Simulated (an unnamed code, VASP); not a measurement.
# TlCl in VASP and in the unnamed code

```
Tl Cl
1.0
     0.00000    3.02273    3.02273
     3.02273    0.00000    3.02273
     3.02273    3.02273    0.00000
Tl Cl
1 1
Direct
  0.00000 0.00000 0.00000
  0.50000 0.50000 0.50000
```

Alike in both runs: functional PBE; dispersion D3(BJ); k mesh 8 × 8 × 8; no spin polarisation.

The unnamed code relaxed the structure, and its values are those at the end. VASP's run is a single point on that final structure, the one shown.

|  | VASP | unnamed code |
| --- | --- | --- |
| version | VASP 6.6.1 | unnamed code |
| potentials or method | VASP PAW PBE potentials, release 64 (Tl_d, Cl) | scalar-relativistic, plane waves, PAW |
| plane-wave cutoff (eV) | 520 | 420 |
| occupations | gaussian, width 0.01 eV | fixed |
| valence electrons in the cell | 20 | 20 |

```tsv
	VASP	unnamed code	unnamed code less VASP
gap on the k mesh at the Fermi level (eV)	1.62	1.61	-0.012
least direct gap on the mesh (eV)	1.62	1.61	-0.012
pressure (GPa)	5.9	6.0	+0.08
```

The unnamed code warned: «relaxed_geometry_near_dispersion_switch».

Caveats: spin-orbit coupling is left out, which as a rule narrows the gap of such compounds by several tenths of an eV. A k mesh can miss the band edges.
